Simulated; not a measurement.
**Band structure of Cs2O**

```yaml
crystal:
  lattice:
    - [2.09896, 1.21184, 6.69800]
    - [-2.09896, 1.21184, 6.69800]
    - [0.00000, -2.42368, 6.69800]
  atoms:
    - { symbol: Cs, position: [0.25788, 0.25788, 0.25788] }
    - { symbol: Cs, position: [0.74212, 0.74212, 0.74212] }
    - { symbol: O, position: [0.00000, 0.00000, 0.00000] }
```

Atoms are numbered in the order listed.

Conventional cell: a = 4.198 Å, b = 4.198 Å, c = 20.094 Å, α = 90.00°, β = 90.00°, γ = 120.00°. Cs (atom 1) has 3 O at 2.86 Å as nearest neighbours. Around O (atom 3) lie 6 Cs at 2.86 Å.

Structure from Materials Project entry mp-7988 (possibly hypothetical), not relaxed further.

Spin–orbit coupling is left out, though it moves levels of the heavy atoms by tenths of an eV or more.

The calculation used an electronic-structure code, DFT, PBE, all-electron LAPW, scalar-relativistic.

Settings: a Γ-centred 8×8×8 k mesh, Fermi–Dirac smearing of 0.01 eV, basis error target 0.5 meV/atom, no spin polarisation.

Points in fractions of the reciprocal vectors of this cell: Γ (0, 0, 0), T (0.5, 0.5, 0.5), H2 (0.812, 0.188, 0.5), H0 (0.5, -0.188, 0.188), L (0.5, 0, 0), S0 (0.344, -0.344, 0), S2 (0.656, 0, 0.344), F (0.5, 0, 0.5). The path joins them by straight lines in the order Γ–T–H2–H0–L–Γ–S0–S2–F; legs that retrace an earlier one aren't tabulated. Energies are in eV from the top of the valence band.

Is there a gap, and where are the band edges?

1.01 eV, indirect from L (0.5, 0, 0) to Γ.

List the levels between -8 and 5 eV at the symmetry points.


Γ: -7.86 (×2), -7.68 (×2), -7.66, -0.85, -0.53 (×2), 1.01, 3.64
T: -7.80 (×2), -7.74 (×2), -0.91, -0.52 (×2), 2.20, 3.02, 4.39
H2: -7.95, -0.35, -0.15, -0.12, 3.04, 3.21, 3.50
H0: -7.95, -0.35, -0.15, -0.12, 3.04, 3.21, 3.50
L: -7.90, -0.50, -0.22, 0.00, 2.94, 3.11, 4.10, 4.27
S0: -7.98, -7.96, -0.31, -0.17, -0.12, 3.02, 3.22, 3.59
S2: -7.98, -7.96, -0.31, -0.17, -0.12, 3.02, 3.22, 3.59
F: -7.81, -7.78, -0.59, -0.29, -0.09, 2.30, 2.72, 3.19

Kohn–Sham gaps of semilocal functionals usually fall short of measured ones.

Timing: the run behind this (3 atoms in its input) took 34 s of wall time on one thread (processor not recorded). The program was a development build.
